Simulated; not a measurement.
TaAlO4 at several levels of theory

One geometry, relaxed with PBE, and single points on it; plane waves with PAW potentials, scalar-relativistic unless the row names spin-orbit coupling. No spin polarisation. Meshes are on the primitive cell of 6 atoms. Gaps are the least over mesh and band path; pressure is positive in compression. Smearing is Gaussian, 0.02 eV.

```xyz
6
Lattice="3.2183 -3.2954 0.0000 3.2183 3.2954 0.0000 0.0000 0.0000 3.0021" Properties=species:S:1:pos:R:3 pbc="T T T"
Ta    0.0000    0.0000    0.0000
Al    3.2183    0.0000    1.5010
O     4.4520    0.0000    0.0000
O     3.2183   -1.9764    1.5010
O     3.2183    1.9764    1.5010
O     1.9845    0.0000    0.0000
```

| level | cutoff (eV) | k mesh | gap (eV) | pressure (GPa) | rough cost with bands (core-min) |
| --- | --- | --- | --- | --- | --- |
| PBE | 420 | 6×6×10 | 1.93 | 0.0 | 1.4 |
| r2SCAN | 500 | 6×6×10 | 2.37 | -6.5 | 2.1 |
| PBE with spin-orbit coupling | 420 | 6×6×10 | 1.94 | -0.2 | 2.1 |
| PBEsol | 420 | 6×6×10 | 1.85 | -6.2 | 1.4 |

Spin-orbit coupling is left out except in a row that names it, which matters for the bands of heavy elements.

Hardware for the timed runs behind this: one thread of Arm Neoverse V1. The hosts were shared, and the program was a development build.
